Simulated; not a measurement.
Runs of the program on MoS2. It takes space group R3m (No. 160, trigonal). Conventional cell: a = 3.160 Å, b = 3.160 Å, c = 18.450 Å, α = 90.00°, β = 90.00°, γ = 120.00°. Around Mo (site symmetry 3m) lie 6 S at 2.39 Å. S (site symmetry 3m) is surrounded by 3 Mo at 2.39 Å. S (site symmetry 3m) is surrounded by 3 Mo at 2.39 Å. Measurements of this composition are mostly on another form, of space group No. 194.

```tsv
task	level	cutoff (eV)	gap on the mesh (eV)	pressure (GPa)	V0 of scaled cells (Å³/atom)	B0 (GPa)	largest force (eV/Å)
band structure	LDA	246	0.88	-2.4	-	-	0.09
band structure	r2SCAN	246	1.06	4.2	-	-	0.36
band structure	PBEsol	246	(b)	0.4	-	-	0.26
equation of state	LDA	-	-	-	17.46	163	-
equation of state	r2SCAN	-	-	-	(a)	150	-
```

Alike in all rows: potentials or basis all-electron LAPW, scalar-relativistic; no spin polarisation; cell as given; k mesh 10 × 10 × 10; smearing fermi-dirac 0.05 eV; basis error allowed 0.002 eV/atom.

**Question.** Estimate the missing entries.

**Answer.** (a) 18.20; (b) 0.91.

Caveats: the cell was scaled at fixed shape and fractional positions, which overstates the stiffness of a crystal with free parameters, most of all of layers and chains (some runs).

A k mesh can miss the band edges, and the runs leave out spin-orbit coupling on Mo.

Runs at the PBE level aren't shown here.

Wall-clock times with 3 atoms in the input: LDA band structure, 50 s; PBEsol band structure, 51 s; r2SCAN band structure, 55 s; LDA equation of state, 5.5 min; r2SCAN equation of state, 5.8 min. They ran on 2 threads of Arm Neoverse V1 or Arm Neoverse V2. This isn't a like-for-like benchmark. The hosts were shared, and the program was a development build.
